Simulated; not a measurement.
## Eu, one cell by several methods

```
Eu
1.0
     1.99707   -3.47971    0.00000
     1.99707    3.47971    0.00000
     0.00000    0.00000    6.34073
Eu
2
Direct
  0.83687 0.16313 0.75000
  0.16313 0.83687 0.25000
```

Atoms are numbered in the order listed.

The cell is the one relaxed in the Materials Project (mp-21462), not relaxed further here; entries there can be hypothetical.

Where the f shell is localised, expect the real compound to differ from this run without U.

The magnetic state is the one reached from the start moments; no search over orders was made, so it needn't be the ground state.

No spin–orbit coupling, which matters for the heavy atoms here.

All numbers are computed: DFT, r2SCAN, PAW with the program's default frozen-core files, scalar-relativistic; DFT, r2SCAN, all-electron LAPW, scalar-relativistic.

For PAW: a Γ-centred 12×12×7 k mesh, Fermi–Dirac smearing of 0.05 eV, cutoff 500 eV, spin-polarised from start moments Eu1 7, Eu2 7 μB; the PAW files were made with PBE, and the program remakes their frozen cores for this functional. LAPW targets a basis error of 0.5 meV/atom. The runs share mesh, smearing and spin set-up. Plane-wave (PAW) pressures include the program's estimate of the Pulay term.

Stress and pressure are positive in compression.

Levels count from the Fermi level.

```
                               quantity     PAW    LAPW
                         pressure (GPa)   -0.35   -0.29
                 force on Eu1, y (eV/Å)   0.020   0.020
                moment of the cell (μB)  16.358  16.358
 highest filled spin-up level at T (eV)  -0.058  -0.057
   lowest empty spin-up level at T (eV)   0.999   1.001
highest filled spin-up level at Σ0 (eV)  -0.314  -0.317
  lowest empty spin-up level at Σ0 (eV)   0.923   0.927
highest filled spin-up level at C0 (eV)  -0.314  -0.317
  lowest empty spin-up level at C0 (eV)   0.923   0.927
```

PAW's pressure differs from the LAPW value by -0.06 GPa.

Time and hardware: of two timed runs behind this (inputs of 2 atoms), the shorter took 2.3 min of wall time and the longer 3.6 min, on one thread (processor not recorded). Launch command: `dft run input.yaml --threads 1 --pin off --max-ram 3072MiB --backend cpu --events-out ev --progress --plain --runs-dir out`. The program was a development build.
